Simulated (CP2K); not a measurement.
**AlNi3 under changes of volume**

One of the cells (10.932 Å³/atom); the others are scaled copies at fixed shape and fractional positions:

```
Ni Al
1.0
     3.52305    0.00000    0.00000
     0.00000    3.52305    0.00000
     0.00000    0.00000    3.52305
Ni Al
3 1
Direct
  0.50000 0.50000 0.00000
  0.50000 0.00000 0.50000
  0.00000 0.50000 0.50000
  0.00000 0.00000 0.00000
```

The cell is a database's computed one.

| Property | Result |
| --- | --- |
| Program | CP2K 2026.2 |
| Functional | PBE |
| Potentials or basis | GTH_POTENTIALS Ni GTH-PBE-q18; POTENTIAL_UZH Al GTH-PBE-q3; TZVP-MOLOPT-SR-GTH, TZVP-MOLOPT-PBE-GTH basis |
| Density cutoff | 8163 eV |
| k mesh | 8 × 8 × 8 |
| Occupations | fermi-dirac, width 0.05 eV |
| Spin | collinear spin, ferromagnetic start |
| Starting moments | [1.0, 1.0, 1.0, 0.0] μB |

```tsv
volume (Å³/atom)	energy over the lowest point (meV/atom)	pressure (GPa)	moment (μB per cell)
10.276	71.40	22.9	0.73
10.495	43.99	17.3	0.75
10.713	23.85	12.3	0.76
10.932	10.24	7.8	0.77
11.151	?	?	?
11.369	0.00	0.1	0.78
11.588	2.23	-3.2	0.79
```

Task: What does the run at 11.151 Å³/atom give?

Result: Energy over the lowest point 2.49 meV/atom; pressure 3.7 GPa; moment 0.77 μB per cell.

Worked out: A Birch-Murnaghan fit of order 3 (a polynomial in V^(-2/3)) to the other rows has its minimum at 11.37 Å³/atom with B0 = V·E''(V) = 180 GPa and B' = 4.5. It gives 2.47 meV/atom at 11.151 Å³/atom, against the run's 2.49, and -dE/dV = 3.7 GPa, against 3.7. A parabola through the other rows of the moment, of slope 0.0319 μB per Å³/atom there, gives 0.78 μB, against the run's 0.77.

Energies are extrapolated to zero smearing.

Caveats: the basis of atomic orbitals isn't converged, which shifts pressures, moduli and gaps.

Timing: 7 timed runs behind this (PBE single point; inputs of 4 atoms) needed 57 s to 1.8 min of wall time each (median 89 s), on 2 MPI ranks of AMD EPYC 9R45 (Zen 5). Launch command: `OMP_NUM_THREADS=1 mpirun -n 2 cp2k.psmp -i alni3_eos.inp -o alni3_eos.out`. The hosts were shared, so the times are rough.
